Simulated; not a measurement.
Crystal: ZrTiN2.

```
Zr Ti N
1.0
     3.15874    0.00000    0.00000
     0.00000    3.15874    0.00000
     0.00000    0.00000    4.45966
Zr Ti N
1 1 2
Direct
  0.00000 0.00000 0.00000
  0.50000 0.50000 0.50000
  0.50000 0.50000 0.00000
  0.00000 0.00000 0.50000
```

The cell comes from a database or a generator and needn't be the stable form of this composition.

Base run:

| Quantity | Value |
| --- | --- |
| Program | unnamed code |
| Functional | PBEsol |
| Potentials or basis | built-in PAW |
| Cutoff | 420 eV |
| Density cutoff | 1680 eV |
| k mesh | 8 × 8 × 6 |
| Occupations | fermi-dirac, width 0.05 eV |
| Spin | no spin polarisation |
| Hubbard terms | Ti d U = 2 eV, Zr d U = 2 eV |

Its results: band gap on the k mesh none (metal or under the smearing width); pressure -7.4 GPa.

The run is repeated on the same cell with these changes: hubbard terms from Ti d U = 2 eV, Zr d U = 2 eV to Ti d U = 8 eV, Zr d U = 8 eV. What comes out?

Band gap on the k mesh none (metal or under the smearing width); pressure 4.4 GPa.

Caveats: U without spin polarisation on a metal has little footing; the PAW data sets come from PBE, with cores solved anew for the run's functional, which leaves a small shift of forces and pressure; the density of states is complete only up to the lowest level of the last band computed.

Not every run made on this cell is shown here.

Of two timed runs behind this (inputs of 4 atoms), the shorter needed 2.8 s of wall time and the longer 3 s, on 2 threads of AMD EPYC 9R45 (Zen 5). Launch command: `dft run input.yaml --threads 2 --pin off --max-ram 5632MiB --backend cpu --events-out ev --progress --plain --runs-dir out`. The hosts were shared, and the program was a development build.
